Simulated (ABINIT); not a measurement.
Runs of ABINIT 10.8.3 (patched build) on MnAu. The structure is tetragonal, space group P4/mmm (No. 123). Conventional cell: a = 3.189 Å, b = 3.189 Å, c = 3.310 Å, α = 90.00°, β = 90.00°, γ = 90.00°. Au (site symmetry 4/mmm) has 8 Mn at 2.80 Å and 4 Au at 3.19 Å as nearest neighbours. Mn (site symmetry 4/mmm) is surrounded by 8 Au at 2.80 Å and 4 Mn at 3.19 Å. The cell comes from a database or a generator and needn't be the stable form of this composition.

```csv
task,level,potentials or basis,U,cell,k mesh,cutoff (eV),smearing,fine-grid cutoff,stop of the response cycle (tolvrs),acoustic sum rule (asr),mixing weight (diemix),double counting (usepawu),other keys,mesh quality,gap on the mesh (eV),moment (μB)
single point,PBE,JTH PAW PBE v2.0,-,as given,6 × 6 × 6,599,fermi-dirac 0.05 eV,1197.3 eV,-,-,-,-,-,not flagged,none,4.15
phonons,PBE,JTH PAW PBE v2.0,-,as given,10 × 10 × 10,599,methfessel-paxton 0.2 eV,1197.3 eV,1e-08,2,-,-,-,not flagged,none,4.19
Hubbard U by linear response,LDA+U,JTH PAW LDA v2.0,Mn d U = 2 eV,as given,4 × 4 × 4,599,cold (ABINIT) 0.2 eV,1197.3 eV,-,-,0.1,1,diemix = 0.1,coarse,none,4.53
single point,PBE+U,"unnamed-code PAW PBE default generated set, frozen core","Au d U = 3.5 eV, Mn d U = 5.3 eV",cell squeezed,6 × 6 × 6,419,fermi-dirac 0.05 eV,838.111 eV,-,-,-,4,-,not flagged,none,(a)
```

Alike in all rows: spin collinear, ferromagnetic start.

**Question.** Estimate the missing entries.

**Answer.** (a) 3.89.

Caveats: some runs use coarse meshes; the U is typed as a test and isn't derived for this compound (some runs); the shifted atom has its images in every cell, so this scalar value isn't converged in cell size and belongs to these projectors alone (some runs); the atomic spheres overlap (some runs).

A k mesh can miss the band edges, and the runs leave out spin-orbit coupling on Au.

A gap of «none» marks a metal or a gap under the smearing width.

The runs don't all hold the same shells in valence.

Timing: 4 timed runs behind this took 27 s to 11 min of wall time each, on 1 to 4 threads or MPI ranks of Arm Neoverse V1 or Arm Neoverse V2. Of these: PBE single point (2 atoms), 27 s on 4 MPI ranks; PBE+U single point (2 atoms), 45 s on 4 MPI ranks; PBE phonon run, 11 min on 4 MPI ranks. Each time covers all that its run computed. The hosts were shared with other jobs, which can slow a run.
